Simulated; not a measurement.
## What DFT gives for NaCuO₂

```
Na O Cu
1.0
     6.33850    0.00000    0.00000
     6.28482   -1.37095   -5.23328
     6.28482    1.37095   -5.23328
Na O Cu
2 4 2
Cartesian
  4.7270 0.0000 -2.6166
  14.1811 0.0000 -7.8499
  2.8071 0.0000 -1.1655
  12.2612 0.0000 -6.3987
  6.6470 0.0000 -4.0678
  16.1010 0.0000 -9.3011
  0.0000 0.0000 0.0000
  9.4541 0.0000 -5.2333
```

Level: r2SCAN, with U_eff = 1.16 eV on Cu d (all-electron-ortho-atomic projectors), collinear spin; 500 eV; 5×7×7 Γ-centred mesh; tetrahedron occupations; fixed geometry.

The state carries no moments; the state need not be the lowest.

Which atom feels the largest force, and which way?

The largest is on O6 (and as large on other atoms): 0.06 eV/Å, components (-0.06, 0.00, -0.01). It makes 71° with the line to a nearest neighbour, Cu8 at 1.84 Å.

What do density and ELF say about some of the short contacts?

O–Cu at 1.84 Å: least valence density 0.88 e/Å³ and ELF 0.30 there. Na–O at 2.35 Å: least valence density 0.13 e/Å³ and ELF 0.02 there, a closed-shell (ionic or weak) contact. Na–Na at 2.74 Å: least valence density 0.03 e/Å³ and ELF 0.01 there, so no covalent bond. Both are smooth PAW fields, read partly inside the augmentation spheres.

Is there a gap, and of what kind?

The gap is 0.93 eV, indirect or between spins (the least direct gap found is 1.32 eV). A semilocal functional usually gives too small a gap.

What is the character of the valence top and the conduction bottom?

Within 0.7 eV of the edges, the states project mainly on O p (72 %) and Cu d (26 %) below the gap and on O p (56 %) and Cu d (38 %) above it.

Origin: a database entry at a rescaled volume. Caveats: empty levels are not fully converged; the input typed no starting moments; forces and stress under tetrahedra may miss the slope of the energy.

The run behind this (8 atoms in its input) needed 2 min on one thread (processor not recorded). The program was a development build.
